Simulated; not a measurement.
## LaSb: the effect of functional

The system is LaSb.

```
CELL_PARAMETERS angstrom
0.00000 3.26649 3.26649
3.26649 0.00000 3.26649
3.26649 3.26649 0.00000
ATOMIC_POSITIONS crystal
La 0.00000 0.00000 0.00000
Sb 0.50000 0.50000 0.50000
```

The cell isn't the ideal one: volume scaled by 1.02.

Alike in all runs:

```yaml
Program: an electronic-structure code
Task: single point
Potentials_or_basis: all-electron LAPW, scalar-relativistic
Basis_error_allowed: 0.001 eV/atom
k_mesh: 7 × 7 × 7
Occupations: fermi-dirac, width 0.05 eV
Spin: no spin polarisation
```

One run gave: pressure -1.9 GPa. Which functional did it use?
A. LDA
B. PBEsol
C. r2SCAN

B.

| functional | cutoff | pressure (GPa) |
| --- | --- | --- |
| LDA | 159 eV (chosen from the basis error) | -3.3 |
| PBEsol | 160 eV (chosen from the basis error) | -1.9 |
| r2SCAN | 160 eV (chosen from the basis error) | 0.8 |

Wall time of the runs with 2 atoms in the input: LDA single point, 8.1 s; PBEsol single point, 8.2 s; r2SCAN single point, 14 s. They ran on 2 threads of AMD EPYC 7571. This isn't a like-for-like benchmark. The hosts were shared, so the times are rough. The program was a development build.
